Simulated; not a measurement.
This script for an all-electron equation of state of Al, space group P6_3/mmc with the program through its Python package holds a mistake.

`al.py`:
```python
"""All-electron equation of state of Al."""

import dft as az
from ase.eos import EquationOfState
from ase.units import GPa
import numpy as np

VECTORS = np.array([
    [2.81245535, 0.0, 0.0],
    [-1.40622768, 2.43565778, 0.0],
    [0.0, 0.0, 4.86685],
])
SITES = [
    ("Al", [2 / 3, 1 / 3, 0.75]),
    ("Al", [1 / 3, 2 / 3, 0.25]),
]


def on_lattice(cell):
    crystal = az.Crystal(lattice=az.Lattice.of(cell))
    for symbol, position in SITES:
        crystal = crystal.atom(symbol, position)
    return crystal

volumes, energies = [], []
for scale in np.linspace(0.92, 1.08, 5):
    cell = VECTORS * scale ** (1 / 3)
    job = (
        on_lattice(cell).calculation()
        .occupations("fermi_dirac")
        .functional("LDA")
        .pseudopotentials("all_electron", lapw=True)
    )
    rep = job.run().report
    volumes.append(abs(np.linalg.det(cell)) / len(SITES))
    energies.append(rep["free_energy_ev"] / len(SITES))
    print(f"{scale:.3f} {volumes[-1]:9.4f} A^3/atom {energies[-1]:16.5f} eV/atom  (estimated basis error {1000 * rep['lapw_basis_errors']['total_ev_per_atom']:.2f} meV/atom)")
v0, e0, bulk = EquationOfState(volumes, energies, eos="birchmurnaghan").fit()
print(f"V0 = {v0:.4f} A^3/atom, B0 = {bulk / GPa:.1f} GPa")
```

```console
$ python al.py
Traceback (most recent call last):
  File "al.py", line 34, in <module>
    rep = job.run().report
          ~~~~~~~^^
  ...
dft.errors.InputError: no k-points: add .kpoints(mesh), or .kpoints with spacing=, density= or length=, or points= for k-points listed one by one  [kpoints.mp_grid]
```
(Library frames cut from the traceback.)

What is wrong, and how is it mended?

The fault: the k-points aren't stated. The correction:

The script, `al.py`:
```python
"""All-electron equation of state of Al."""

import dft as az
from ase.eos import EquationOfState
from ase.units import GPa
import numpy as np

VECTORS = np.array([
    [2.81245535, 0.0, 0.0],
    [-1.40622768, 2.43565778, 0.0],
    [0.0, 0.0, 4.86685],
])
SITES = [
    ("Al", [2 / 3, 1 / 3, 0.75]),
    ("Al", [1 / 3, 2 / 3, 0.25]),
]


def on_lattice(cell):
    crystal = az.Crystal(lattice=az.Lattice.of(cell))
    for symbol, position in SITES:
        crystal = crystal.atom(symbol, position)
    return crystal

volumes, energies = [], []
for scale in np.linspace(0.92, 1.08, 5):
    cell = VECTORS * scale ** (1 / 3)
    job = (
        on_lattice(cell).calculation()
        .occupations("fermi_dirac")
        .functional("LDA")
        .kpoints(12, 12, 6)  # sampling of the Brillouin zone
        .pseudopotentials("all_electron", lapw=True)
    )
    rep = job.run().report
    volumes.append(abs(np.linalg.det(cell)) / len(SITES))
    energies.append(rep["free_energy_ev"] / len(SITES))
    print(f"{scale:.3f} {volumes[-1]:9.4f} A^3/atom {energies[-1]:16.5f} eV/atom  (estimated basis error {1000 * rep['lapw_basis_errors']['total_ev_per_atom']:.2f} meV/atom)")
v0, e0, bulk = EquationOfState(volumes, energies, eos="birchmurnaghan").fit()
print(f"V0 = {v0:.4f} A^3/atom, B0 = {bulk / GPa:.1f} GPa")
```

After the fix:

Running `python al.py` prints:
```text
0.920   15.3358 A^3/atom      -6582.92522 eV/atom  (estimated basis error 0.07 meV/atom)
0.960   16.0026 A^3/atom      -6582.93180 eV/atom  (estimated basis error 0.08 meV/atom)
1.000   16.6694 A^3/atom      -6582.92458 eV/atom  (estimated basis error 0.08 meV/atom)
1.040   17.3362 A^3/atom      -6582.90652 eV/atom  (estimated basis error 0.08 meV/atom)
1.080   18.0029 A^3/atom      -6582.88004 eV/atom  (estimated basis error 0.08 meV/atom)
V0 = 15.9598 A^3/atom, B0 = 80.3 GPa
```

What to keep in mind:
- All-electron totals depend on functional, relativistic treatment and basis; only differences at equal settings carry meaning.
- Shape and fractional positions are held along the curve, so the bulk modulus is an upper value where they are free to relax, by a factor of two or more in layered or hydrogen-bonded cells.
- For a metal this k-point mesh is coarse: on a finer one energies can move by several to tens of meV an atom and pressures by half a GPa or more, differences at one mesh by less.
- This isn't the structure that Al takes at ambient conditions.
- Run time: 23 s on 1 thread of Arm Neoverse V1, on a shared host, peak memory 0.34 GiB.
